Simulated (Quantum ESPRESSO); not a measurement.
# HgTe (Coloradoite) in Quantum ESPRESSO: the effect of exact exchange

The system is HgTe (Coloradoite).

```
Hg Te
1.0
     0.00000    3.21450    3.21450
     3.21450    0.00000    3.21450
     3.21450    3.21450    0.00000
Hg Te
1 1
Direct
  0.00000 0.00000 0.00000
  0.75000 0.75000 0.75000
```

Alike in all runs:

| Quantity | Value |
| --- | --- |
| Program | Quantum ESPRESSO 7.5 |
| Task | single point |
| Functional | PBE0 |
| Potentials or basis | SG15 PBE 1.2 |
| Cutoff | 952 eV |
| Density cutoff | 3810 eV |
| k mesh | 2 × 2 × 2 |
| Occupations | fermi-dirac, width 0.05 eV |
| Spin | no spin polarisation |

```tsv
exact exchange	gap on the mesh (eV)
0.05	none
0.1	none
0.25	1.12
0.5	?
```

**Question.** What does the run with exact exchange 0.5 give?

**Answer.** gap on the mesh 2.89 eV.

Caveats: all runs use coarse meshes; the mesh is coarse for exact exchange, which widens gaps; spin-orbit coupling is left out, which moves the levels of the heavy elements (some runs).

A gap of «none» marks a metal or a gap under the smearing width.

Run times: 4 timed runs behind this (PBE0 single point; inputs of 2 atoms) took 46 s to 8 min of wall time each, on 2 MPI ranks of Arm Neoverse V1. The hosts were shared with other jobs, which can slow a run.
